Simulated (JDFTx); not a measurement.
# AlP (F-43m) in JDFTx: a series of runs

One crystal, AlP, is run at these levels: LDA, PBE; tasks: band structure.

All numbers are computed with JDFTx 1.7.0 (patched build); they aren't measurements. Logs are shortened: lines on timing, memory, paths and dates and some standing lists are left out, and cuts for length are marked. The log counts tension as positive stress, the text compression.

**The experiment to reproduce.**

From a printed reference work, data compilation, for a bulk crystal of AlP at 4.2 K: band gap 2.505 eV (indirect).

How close the calculation comes is told below.

### 1 Starting point

The structure is cubic, space group F-43m (No. 216). Conventional cell: a = 5.451 Å, b = 5.451 Å, c = 5.451 Å, α = 90.00°, β = 90.00°, γ = 90.00°. P (site symmetry -43m) is surrounded by 4 Al at 2.36 Å. Around Al (site symmetry -43m) lie 4 P at 2.36 Å.

### 2 Band structure, LDA

Contents of bands.in:

```
lattice Face-Centered Cubic 10.3008971053
coords-type Lattice
ion P      0.7500000000     0.7500000000     0.7500000000 1
ion Al     0.0000000000     0.0000000000     0.0000000000 1

ion-species pseudo/P.upf
ion-species pseudo/Al.upf
elec-cutoff 24 192
elec-ex-corr lda-PW
elec-smearing Fermi 0.0018374661
elec-n-bands 9
electronic-minimize nIterations 30 energyDiffThreshold 1e-06
davidson-band-ratio 1.3
forces-output-coords Cartesian
include path.kpoints
symmetries none
fix-electron-density run.$VAR

dump-name bands.$VAR
dump End Ecomponents EigStats BandEigs Kpoints Forces
```

Contents of path.kpoints:

```
kpoint +0.0000000000 +0.0000000000 +0.0000000000 0.020000000000
kpoint +0.0714285714 +0.0000000000 +0.0714285714 0.020000000000
kpoint +0.1428571429 +0.0000000000 +0.1428571429 0.020000000000
kpoint +0.2142857143 +0.0000000000 +0.2142857143 0.020000000000
kpoint +0.2857142857 +0.0000000000 +0.2857142857 0.020000000000
kpoint +0.3571428571 +0.0000000000 +0.3571428571 0.020000000000
kpoint +0.4285714286 +0.0000000000 +0.4285714286 0.020000000000
kpoint +0.5000000000 +0.0000000000 +0.5000000000 0.020000000000
kpoint +0.5000000000 +0.0833333333 +0.5833333333 0.020000000000
kpoint +0.5000000000 +0.1666666667 +0.6666666667 0.020000000000
kpoint +0.5000000000 +0.2500000000 +0.7500000000 0.020000000000
kpoint +0.4375000000 +0.3125000000 +0.7500000000 0.020000000000
kpoint +0.3750000000 +0.3750000000 +0.7500000000 0.020000000000
kpoint +0.3281250000 +0.3281250000 +0.6562500000 0.020000000000
kpoint +0.2812500000 +0.2812500000 +0.5625000000 0.020000000000
kpoint +0.2343750000 +0.2343750000 +0.4687500000 0.020000000000
kpoint +0.1875000000 +0.1875000000 +0.3750000000 0.020000000000
kpoint +0.1406250000 +0.1406250000 +0.2812500000 0.020000000000
kpoint +0.0937500000 +0.0937500000 +0.1875000000 0.020000000000
kpoint +0.0468750000 +0.0468750000 +0.0937500000 0.020000000000
kpoint +0.0000000000 +0.0000000000 +0.0000000000 0.020000000000
kpoint +0.0833333333 +0.0833333333 +0.0833333333 0.020000000000
kpoint +0.1666666667 +0.1666666667 +0.1666666667 0.020000000000
kpoint +0.2500000000 +0.2500000000 +0.2500000000 0.020000000000
kpoint +0.3333333333 +0.3333333333 +0.3333333333 0.020000000000
kpoint +0.4166666667 +0.4166666667 +0.4166666667 0.020000000000
kpoint +0.5000000000 +0.5000000000 +0.5000000000 0.020000000000
kpoint +0.5250000000 +0.4500000000 +0.5250000000 0.020000000000
kpoint +0.5500000000 +0.4000000000 +0.5500000000 0.020000000000
kpoint +0.5750000000 +0.3500000000 +0.5750000000 0.020000000000
kpoint +0.6000000000 +0.3000000000 +0.6000000000 0.020000000000
kpoint +0.6250000000 +0.2500000000 +0.6250000000 0.020000000000
kpoint +0.5625000000 +0.2500000000 +0.6875000000 0.020000000000
kpoint +0.5000000000 +0.2500000000 +0.7500000000 0.020000000000
kpoint +0.5000000000 +0.2916666667 +0.7083333333 0.020000000000
kpoint +0.5000000000 +0.3333333333 +0.6666666667 0.020000000000
kpoint +0.5000000000 +0.3750000000 +0.6250000000 0.020000000000
kpoint +0.5000000000 +0.4166666667 +0.5833333333 0.020000000000
kpoint +0.5000000000 +0.4583333333 +0.5416666667 0.020000000000
kpoint +0.5000000000 +0.5000000000 +0.5000000000 0.020000000000
kpoint +0.4791666667 +0.4791666667 +0.5416666667 0.020000000000
kpoint +0.4583333333 +0.4583333333 +0.5833333333 0.020000000000
kpoint +0.4375000000 +0.4375000000 +0.6250000000 0.020000000000
kpoint +0.4166666667 +0.4166666667 +0.6666666667 0.020000000000
kpoint +0.3958333333 +0.3958333333 +0.7083333333 0.020000000000
kpoint +0.3750000000 +0.3750000000 +0.7500000000 0.020000000000
kpoint +0.6250000000 +0.2500000000 +0.6250000000 0.020000000000
kpoint +0.5833333333 +0.1666666667 +0.5833333333 0.020000000000
kpoint +0.5416666667 +0.0833333333 +0.5416666667 0.020000000000
kpoint +0.5000000000 +0.0000000000 +0.5000000000 0.020000000000
```

Potentials or basis: PseudoDojo-SR-LDA-0.4.1-standard.

Run with:

```bash
$ jdftx -c 1 -i bands.in -o bands.out
```

What it wrote:

```text
*************** JDFTx 1.7.0 (patched build) ***************

Input parsed successfully to the following command list (including defaults):
[... the input with its defaults ...]

---------- Initializing the Grid ----------
R =
[            0      5.15045      5.15045  ]
[      5.15045            0      5.15045  ]
[      5.15045      5.15045            0  ]
unit cell volume = 273.253
G =
[  -0.609965   0.609965   0.609965  ]
[   0.609965  -0.609965   0.609965  ]
[   0.609965   0.609965  -0.609965  ]
Minimum fftbox size, Smin = [  48  48  48  ]
Chosen fftbox size, S = [  48  48  48  ]

---------- Initializing tighter grid for wavefunction operations ----------
R =
[            0      5.15045      5.15045  ]
[      5.15045            0      5.15045  ]
[      5.15045      5.15045            0  ]
unit cell volume = 273.253
G =
[  -0.609965   0.609965   0.609965  ]
[   0.609965  -0.609965   0.609965  ]
[   0.609965   0.609965  -0.609965  ]
Minimum fftbox size, Smin = [  36  36  36  ]
Chosen fftbox size, S = [  36  36  36  ]

---------- Exchange Correlation functional ----------
Initalized Slater LDA exchange.
Initalized Perdew-Wang LDA correlation.

---------- Setting up pseudopotentials ----------
Width of ionic core gaussian charges (only for fluid interactions / plotting) set to 0

Reading pseudopotential file 'pseudo/P.upf':
  'P' pseudopotential, 'SLA  PW   NOGX NOGC' functional
  Generated using ONCVPSP code by D. R. Hamann
  5 valence electrons, 2 orbitals, 6 projectors, 1001 radial grid points, with lMax = 2
    3S    l: 0   occupation:  2.0   eigenvalue: -0.515099
    3P    l: 1   occupation:  3.0   eigenvalue: -0.205677
  Core radius for overlap checks: 1.66 bohrs.

Reading pseudopotential file 'pseudo/Al.upf':
  'Al' pseudopotential, 'SLA  PW   NOGX NOGC' functional
  Generated using ONCVPSP code by D. R. Hamann
  3 valence electrons, 2 orbitals, 6 projectors, 1001 radial grid points, with lMax = 2
    3S    l: 0   occupation:  2.0   eigenvalue: -0.287752
    3P    l: 1   occupation:  1.0   eigenvalue: -0.102308
  Core radius for overlap checks: 1.74 bohrs.

Initialized 2 species with 2 total atoms.

Folded 50 k-points by 1x1x1 to 50 k-points.

---------- Setting up k-points, bands, fillings ----------
No reducable k-points.
Computing the number of bands and number of electrons
Calculating initial fillings.
nElectrons:   8.000000   nBands: 9   nStates: 50

----- Setting up reduced wavefunction bases (one per k-point) -----
average nbasis = 1529.820 , ideal nbasis = 1534.532

---------- Setting up ewald sum ----------
Optimum gaussian width for ewald sums = 2.339245 bohr.
Real space sum over 1331 unit cells with max indices [  5  5  5  ]
Reciprocal space sum over 2197 terms with max indices [  6  6  6  ]

---------- Allocating electronic variables ----------
Reading n from file 'run.n' ... done
Initializing wave functions:  linear combination of atomic orbitals
Note: number of bands (9) exceeds available atomic orbitals (8)

----------- Band structure minimization -------------
Minimization will be done independently for each quantum number.

---- Minimization of quantum number:     0  [ +0.0000000 +0.0000000 +0.0000000 ]  0.040000000 ----
BandDavidson: Iter:   0  Eband: +0.102287513435115
BandDavidson: Iter:   1  Eband: +0.091173312225920  dEband: -1.111420e-02
BandDavidson: Iter:   2  Eband: +0.089119527395770  dEband: -2.053785e-03
BandDavidson: Iter:   3  Eband: +0.087293796945298  dEband: -1.825730e-03
[... 875 lines of inner loops ...]
BandDavidson: Iter:   9  Eband: +0.092106372856960  dEband: -1.546541e-06
BandDavidson: Iter:  10  Eband: +0.092105622143053  dEband: -7.507139e-07
BandDavidson: Converged (dEband<1.000000e-06)
	FillingsUpdate:  mu: +0.207269298  nElectrons: 8.000000

Dumping 'bands.eigStats' ...
	eMin: -0.244613 at state 0 ( [ +0.000000 +0.000000 +0.000000 ] spin 0 )
	HOMO: +0.179530 at state 20 ( [ +0.000000 +0.000000 +0.000000 ] spin 0 )
	mu  : +0.207269
	LUMO: +0.232634 at state 7 ( [ +0.500000 +0.000000 +0.500000 ] spin 0 )
	eMax: +0.615269 at state 7 ( [ +0.500000 +0.000000 +0.500000 ] spin 0 )
	HOMO-LUMO gap: +0.053104
	Optical gap  : +0.115076 at state 20 ( [ +0.000000 +0.000000 +0.000000 ] spin 0 )
Done!
[note: mu, HOMO and LUMO in a band run belong to the points of the path alone and aren't those of the crystal]
```

Run time: 16 s. Hardware: 1 thread of Arm Neoverse V1, shared host; peak memory 0.09 GiB.

What came out:

```
Band gap along the path : 1.45 eV, indirect (least direct gap 3.13 eV)
```

Levels at the corners of the path, in eV from the valence-band top:
```csv
point,band 1,band 2,band 3,band 4,band 5,band 6
Γ,-11.54,0.00,0.00,0.00,3.13,4.48
X,-9.16,-5.37,-2.13,-2.13,1.45,2.34
W,-9.11,-4.97,-3.23,-2.87,4.23,5.86
K,-9.20,-5.08,-3.48,-1.75,2.31,5.02
Γ,-11.54,0.00,0.00,0.00,3.13,4.48
L,-9.84,-5.60,-0.77,-0.77,2.68,4.74
U,-9.20,-5.08,-3.48,-1.75,2.31,5.02
W,-9.11,-4.97,-3.23,-2.87,4.23,5.86
L,-9.84,-5.60,-0.77,-0.77,2.68,4.74
K,-9.20,-5.08,-3.48,-1.75,2.31,5.02
U,-9.20,-5.08,-3.48,-1.75,2.31,5.02
X,-9.16,-5.37,-2.13,-2.13,1.45,2.34
```

### 3 Band structure, PBE

Contents of bands.in:

```
include AlP.lattice
coords-type Lattice
include AlP.ionpos

ion-species pseudo/P.upf
ion-species pseudo/Al.upf
elec-cutoff 22 176
elec-ex-corr gga-PBE
elec-smearing Fermi 0.0018374661
elec-n-bands 9
electronic-minimize nIterations 30 energyDiffThreshold 1e-06
davidson-band-ratio 1.3
forces-output-coords Cartesian
include path.kpoints
symmetries none
fix-electron-density run.$VAR

dump-name bands.$VAR
dump End Ecomponents EigStats BandEigs Kpoints Forces
```

Contents of AlP.lattice:

```
lattice \
    0.0000000000     5.1504485527     5.1504485527 \
    5.1504485527     0.0000000000     5.1504485527 \
    5.1504485527     5.1504485527     0.0000000000
```

Contents of AlP.ionpos:

```
ion P      0.7500000000     0.7500000000     0.7500000000 1
ion Al     0.0000000000     0.0000000000     0.0000000000 1
```

path.kpoints is that of step 2.

Potentials or basis: PseudoDojo-SR-PBE-0.5-standard.

Run with:

```bash
$ jdftx -c 1 -i bands.in -o bands.out
```

Run time: 11 s. Hardware: 1 thread of Arm Neoverse V1, shared host; peak memory 0.09 GiB.

Results (log left out):

```yaml
Band_gap_along_the_path: 1.57 eV, indirect (least direct gap 3.33 eV)
```

Levels at the corners of the path, in eV from the valence-band top:
```csv
point,band 2,band 3,band 4,band 5,band 6
Γ,0.00,0.00,0.00,3.33,4.57
X,-5.32,-2.11,-2.11,1.57,2.47
W,-4.93,-3.19,-2.83,4.32,5.96
K,-5.04,-3.44,-1.74,2.43,5.12
Γ,0.00,0.00,0.00,3.33,4.57
L,-5.55,-0.77,-0.77,2.83,4.82
U,-5.04,-3.44,-1.74,2.43,5.12
W,-4.93,-3.19,-2.83,4.32,5.96
L,-5.55,-0.77,-0.77,2.83,4.82
K,-5.04,-3.44,-1.74,2.43,5.12
U,-5.04,-3.44,-1.74,2.43,5.12
X,-5.32,-2.11,-2.11,1.57,2.47
```

### 4 For comparison

An earlier run on the cell as given: functional PBE; potentials or basis PseudoDojo-SR-PBE-0.5-standard; cutoff 599 eV; density cutoff 2395 eV; k mesh 8 × 8 × 8; occupations fermi-dirac, width 0.05 eV; no spin polarisation.

* Pressure: 2.7 GPa
* Band gap on the k mesh: 1.57 eV, indirect (least direct gap 3.33 eV)
* Loewdin charges: P -0.33; Al +0.39 e

### 5 Against experiment

Step 2. Against the measured gap of AlP, 2.505 eV (indirect; 4.2 K; a printed reference work, data compilation), the calculated 1.45 eV is off by -1.06 eV. The value is that of LDA, without temperature or zero-point motion. Semilocal functionals fall short of measured gaps as a rule.

Step 3. Against the measured gap of AlP, 2.505 eV (indirect; 4.2 K; a printed reference work, data compilation), the calculated 1.57 eV is off by -0.94 eV. The value is that of PBE, without temperature or zero-point motion. Semilocal functionals fall short of measured gaps as a rule.
